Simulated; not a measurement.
Runs of the program on SiO2. It takes space group Ama2 (No. 40, orthorhombic). The conventional cell has a = 8.277 Å, b = 8.809 Å, c = 4.962 Å, α = 90.00°, β = 90.00°, γ = 90.00°. Around Si (site symmetry 1) lie 4 O at 1.61 Å. Around O (site symmetry 1) lie 2 Si at 1.61 Å. Around O (site symmetry 2) lie 2 Si at 1.61 Å. O (site symmetry m) has 2 Si at 1.61 Å as nearest neighbours. The cell comes from a database or a generator and needn't be the stable form of this composition.

```tsv
task	level	cell	k mesh	cutoff (eV)	gap on the mesh (eV)	pressure (GPa)	relaxed volume (Å³/atom)	largest force (eV/Å)
single point	PBE	as given	5 × 9 × 9	420	5.80	4.5	-	0.27
single point	PBE	as given	4 × 6 × 6	500	5.80	4.5	-	0.27
relaxation of cell and atoms	RPBE+D3(BJ)	relaxed	4 × 6 × 6	420	6.11	0.0	(b)	-
relaxation of cell and atoms	r2SCAN+rVV10	relaxed	4 × 6 × 6	500	6.36	0.0	14.66	0.01
relaxation of cell and atoms	PBE	relaxed	4 × 6 × 6	420	(a)	0.0	15.71	-
```

Alike in all rows: potentials or basis built-in PAW; no spin polarisation; smearing fermi-dirac 0.05 eV.

**Question.** Estimate the missing entries.

**Answer.** (a) 5.62; (b) 13.85.

Caveats: the plane-wave basis is chosen anew once the cell has moved, so the energies of steps on either side of that aren't comparable (some runs); the PAW data sets come from PBE, with cores solved anew for the run's functional, which leaves a small shift of forces and pressure (some runs); odd divisions of the mesh miss points on the zone boundary, where band edges often lie, so the gap on the mesh can be too wide (some runs).

A k mesh can miss the band edges.

Time and hardware: 5 timed runs behind this (inputs of 12 atoms) needed 20 s to 3.7 min of wall time each (median 2.3 min), on 4 threads of Arm Neoverse N1. Of these: PBE single point (2 runs), 20 to 25 s each; RPBE+D3(BJ) cell relaxation, 2.3 min; PBE cell relaxation, 2.3 min. The times give a sense of scale, and aren't a controlled comparison. The hosts were shared, and the program was a development build.
